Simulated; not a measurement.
A crystal relaxed with r2SCAN+rVV10 in a PAW code has space group P2_1/c (No. 14) and a = 4.277 Å, b = 9.634 Å, c = 12.194 Å, β = 110.0°.

```tsv
atom	site	x	y	z
As	4e	0.3757	0.1791	0.5125
As	4e	0.0987	0.3073	0.7340
Xx	4e	0.9423	0.2058	0.8774
Xx	4e	0.1665	0.1026	0.6513
Xx	4e	0.6128	0.1221	0.0993
```

The r2SCAN gap is indirect, 2.10 eV (Y₂ to k = (-0.078, 0.266, 1/3)), below the direct gap of 2.37 eV at Γ. With HSE06 the valence top lies at Y₂ and the conduction bottom at k = (-0.078, 0.266, 1/3), 2.71 eV higher; the smallest vertical gap, at Γ, is 2.94 eV. With PBE0 the valence top lies at Y₂ and the conduction bottom at k = (-0.078, 0.266, 1/3), 3.40 eV higher; the smallest vertical gap, at Γ, is 3.64 eV. Meshes: r2SCAN 6×4×2, HSE06 4×2×2, PBE0 4×2×2. r2SCAN's ε∞ is 6.8, 5.3 and 8.6 along x, y and z.

Problem. Which element is Xx?
A. O
B. S
C. Te
D. Se

Solution. B. Xx is S: As2S3 (P2_1/c) from a database structure. Around As lie 3 S at 2.25–2.30 Å; around As lie 3 S at 2.27–2.29 Å; around S lie 2 As at 2.29–2.30 Å; around S lie 2 As at 2.28–2.29 Å; around S lie 2 As at 2.25–2.27 Å.

Calculated for a static, non-magnetic cell.

The runs are scalar-relativistic, without spin-orbit coupling.

Where an edge lies off the special points, it is a point of the mesh or the k point where a search put PBE's edge or least direct gap, reused for the other functionals, whose own edges may lie a little apart.

Coordinates of k points refer to the reciprocal vectors of the primitive cell of the runs.

The meshes of the hybrids are coarse, so their gaps aren't converged to the digits shown.

For a response run the program warns that the ground state's bands aren't all converged, so ε∞ carries an extra error.

Cost: 7 timed runs behind this (inputs of 20 atoms) took 21 s to 4.8 min of wall time each (median 87 s), on one NVIDIA H100 GPU, with 2 threads of AMD EPYC 7R13 (Zen 3). Among them: PBE band structure, 21 s; r2SCAN single point, 29 s; r2SCAN+rVV10 relaxation, 56 s; PBE0 single point, 2.6 min; HSE06 single point, 3.9 min. The times give a sense of scale, and aren't a controlled comparison. The hosts were shared with other jobs. The program was a development build.
